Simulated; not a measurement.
A relaxation computed with an electronic-structure code, from input to last step.

```yaml
crystal:
  lattice:
    - [3.7300800345, 0.0, 0.0]
    - [0.0, 3.7300800345, 0.0]
    - [0.0, 0.0, 8.3915851739]
  atoms:
    - { symbol: Zr, position: [0.0, 0.5, 0.2618126699] }
    - { symbol: Zr, position: [0.5, 0.0, 0.7381873301] }
    - { symbol: Ge, position: [0.0, 0.0, 0.0] }
    - { symbol: Ge, position: [0.5, 0.5, 0.0] }
    - { symbol: Se, position: [0.0, 0.5, 0.621458119] }
    - { symbol: Se, position: [0.5, 0.0, 0.378541881] }
basis:
  ecutwfc: 420
kpoints:
  mp_grid: { grid: [10, 10, 4] }
hamiltonian:
  xc: pbe
  dispersion: d3bj
scf:
  occupations: { method: gaussian, width: 0.1 }
output:
  forces: true
  stress: true
  eigenvalues: true
relax:
  adjacent_minimum: "off"
  f_tol: 0.005
  max_steps: 50
  cell: { stress_tol: 0.05 }
```

```bash
dft run input.yaml --threads 1 --pin off --max-ram 2560MiB --backend cpu --events-out ev --progress --plain --runs-dir out
```

The calculation used DFT PBE+D3(BJ), scalar-relativistic, plane waves, PAW.

Of 7 frames 7 are shown, positions in Å and forces in eV/Å; the SCF threshold varies from step to step. Steps run on the plane waves of an earlier cell, with a Pulay correction in the pressure. The basis is chosen afresh for the last frame, the zero of the energies, and at times for earlier ones too; energy and pressure step there, also at an unchanged geometry. The mark taken_back stands on steps that the optimiser undid.

```xyz
6
Lattice="3.7301 0.0000 0.0000 0.0000 3.7301 0.0000 0.0000 0.0000 8.3916" Properties=species:S:1:pos:R:3:forces:R:3 pbc="T T T" step=1 free_energy_over_end_meV_per_atom=9.09 pressure_GPa=-3.93
Zr    0.0000    1.8650    2.1970    0.0000    0.0000   -0.0049
Zr    1.8650    0.0000    6.1946    0.0000    0.0000    0.0049
Ge    0.0000    0.0000    0.0000    0.0000    0.0000    0.0000
Ge    1.8650    1.8650    0.0000    0.0000    0.0000    0.0000
Se    0.0000    1.8650    5.2150    0.0000    0.0000    0.0026
Se    1.8650    0.0000    3.1766    0.0000    0.0000   -0.0026
6
Lattice="3.6463 0.0000 0.0000 0.0000 3.6463 0.0000 0.0000 0.0000 8.0551" Properties=species:S:1:pos:R:3:forces:R:3 pbc="T T T" step=2 free_energy_over_end_meV_per_atom=19.35 pressure_GPa=6.49 taken_back
Zr    0.0000    1.8231    2.1107    0.0000    0.0000    0.4452
Zr    1.8231    0.0000    5.9443    0.0000    0.0000   -0.4452
Ge    0.0000    0.0000    0.0000    0.0000    0.0000    0.0000
Ge    1.8231    1.8231    0.0000    0.0000    0.0000    0.0000
Se    0.0000    1.8231    4.9907    0.0000    0.0000    0.0037
Se    1.8231    0.0000    3.0643    0.0000    0.0000   -0.0037
6
Lattice="3.6872 0.0000 0.0000 0.0000 3.6872 0.0000 0.0000 0.0000 8.2969" Properties=species:S:1:pos:R:3:forces:R:3 pbc="T T T" step=3 free_energy_over_end_meV_per_atom=0.06 pressure_GPa=-0.36
Zr    0.0000    1.8436    2.1814    0.0000    0.0000   -0.0027
Zr    1.8436    0.0000    6.1155    0.0000    0.0000    0.0027
Ge    0.0000    0.0000    0.0000    0.0000    0.0000    0.0000
Ge    1.8436    1.8436    0.0000    0.0000    0.0000    0.0000
Se    0.0000    1.8436    5.1396    0.0000    0.0000    0.0516
Se    1.8436    0.0000    3.1574    0.0000    0.0000   -0.0516
6
Lattice="3.6896 0.0000 0.0000 0.0000 3.6896 0.0000 0.0000 0.0000 8.2551" Properties=species:S:1:pos:R:3:forces:R:3 pbc="T T T" step=4 free_energy_over_end_meV_per_atom=0.07 pressure_GPa=0.14 taken_back
Zr    0.0000    1.8448    2.1733    0.0000    0.0000   -0.0214
Zr    1.8448    0.0000    6.0818    0.0000    0.0000    0.0214
Ge    0.0000    0.0000    0.0000    0.0000    0.0000    0.0000
Ge    1.8448    1.8448    0.0000    0.0000    0.0000    0.0000
Se    0.0000    1.8448    5.1286    0.0000    0.0000   -0.0921
Se    1.8448    0.0000    3.1265    0.0000    0.0000    0.0921
6
Lattice="3.6869 0.0000 0.0000 0.0000 3.6869 0.0000 0.0000 0.0000 8.2765" Properties=species:S:1:pos:R:3:forces:R:3 pbc="T T T" step=5 free_energy_over_end_meV_per_atom=-0.11 pressure_GPa=-0.04
Zr    0.0000    1.8434    2.1770    0.0000    0.0000   -0.0003
Zr    1.8434    0.0000    6.0995    0.0000    0.0000    0.0003
Ge    0.0000    0.0000    0.0000    0.0000    0.0000    0.0000
Ge    1.8434    1.8434    0.0000    0.0000    0.0000    0.0000
Se    0.0000    1.8434    5.1313    0.0000    0.0000    0.0065
Se    1.8434    0.0000    3.1452    0.0000    0.0000   -0.0065
6
Lattice="3.6876 0.0000 0.0000 0.0000 3.6876 0.0000 0.0000 0.0000 8.2701" Properties=species:S:1:pos:R:3:forces:R:3 pbc="T T T" step=6 free_energy_over_end_meV_per_atom=-0.12 pressure_GPa=0.01
Zr    0.0000    1.8438    2.1756    0.0000    0.0000    0.0044
Zr    1.8438    0.0000    6.0944    0.0000    0.0000   -0.0044
Ge    0.0000    0.0000    0.0000    0.0000    0.0000    0.0000
Ge    1.8438    1.8438    0.0000    0.0000    0.0000    0.0000
Se    0.0000    1.8438    5.1278    0.0000    0.0000    0.0015
Se    1.8438    0.0000    3.1422    0.0000    0.0000   -0.0015
6
Lattice="3.6876 0.0000 0.0000 0.0000 3.6876 0.0000 0.0000 0.0000 8.2701" Properties=species:S:1:pos:R:3:forces:R:3 pbc="T T T" step=7 free_energy_over_end_meV_per_atom=0.00 pressure_GPa=0.01
Zr    0.0000    1.8438    2.1756    0.0000    0.0000    0.0043
Zr    1.8438    0.0000    6.0944    0.0000    0.0000   -0.0043
Ge    0.0000    0.0000    0.0000    0.0000    0.0000    0.0000
Ge    1.8438    1.8438    0.0000    0.0000    0.0000    0.0000
Se    0.0000    1.8438    5.1278    0.0000    0.0000    0.0015
Se    1.8438    0.0000    3.1422    0.0000    0.0000   -0.0015
```

Time and hardware: the PBE+D3(BJ) cell relaxation behind this (6 atoms in its input) took 59 s (wall time) on one thread (processor not recorded). The program was a development build.
